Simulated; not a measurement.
Write the native input for the program that does the following.

| Item | Value |
| --- | --- |
| Task | band structure |
| Functional | BPBE |
| Potentials or basis | built-in PAW |
| Cutoff | 420 eV (not typed: the program's choice for these potentials) |
| k mesh | 8 × 8 × 8 |
| Occupations | fermi-dirac, width 0.05 eV |
| Spin | no spin polarisation |
| Path | [["G", "X", "W", "K", "G", "L", "U", "W", "L", "K"], ["U", "X"]] |
| Points for each segment of the path | 14 |

Crystal: AlAs.

```
As Al
1.0
     0.00000    2.83040    2.83040
     2.83040    0.00000    2.83040
     2.83040    2.83040    0.00000
As Al
1 1
Cartesian
  4.2456 4.2456 4.2456
  0.0000 0.0000 0.0000
```

The input as run:

input.yaml

```yaml
crystal:
  lattice:
    - [0.0, 2.8304, 2.8304]
    - [2.8304, 0.0, 2.8304]
    - [2.8304, 2.8304, 0.0]
  atoms:
    - { symbol: As, position: [0.75, 0.75, 0.75] }
    - { symbol: Al, position: [0.0, 0.0, 0.0] }
hamiltonian:
  xc: { exchange: b88, correlation: pbe }
  pseudopotentials: { kind: paw }
kpoints:
  mp_grid: { grid: [8, 8, 8] }
  band_path:
    path:
      - [[0.0, 0.0, 0.0], [0.5, 0.0, 0.5], [0.5, 0.25, 0.75], [0.375, 0.375, 0.75], [0.0, 0.0, 0.0], [0.5, 0.5, 0.5], [0.625, 0.25, 0.625], [0.5, 0.25, 0.75], [0.5, 0.5, 0.5], [0.375, 0.375, 0.75]]
      - [[0.625, 0.25, 0.625], [0.5, 0.0, 0.5]]
    npoints: 14
scf:
  occupations: { method: fermi_dirac, width: 0.05 }
  n_extra_bands: 6
output:
  forces: true
  stress: true
  eigenvalues: true
  fatbands: false
  write_density: true
  write_potential: true
  elf: true
  volumetric_format: npy
```

Potentials or basis: built-in PAW.

Launch:

```bash
$ dft run input.yaml --threads 2 --pin off --max-ram 5120MiB --backend cpu --events-out ev --progress --plain --runs-dir out
```

It gave:

```json
{
 "Pressure": "2.5 GPa",
 "Band gap on the k mesh": "1.45 eV, indirect (least direct gap 2.06 eV)",
 "Band gap along the path": "1.45 eV, indirect (least direct gap 2.06 eV)"
}
```

Caveat: the PAW data sets come from PBE, with cores solved anew for the run's functional, which leaves a small shift of forces and pressure.

Run time: 2.4 s on 2 threads of Arm Neoverse V2 (shared host), peak memory 0.33 GiB.
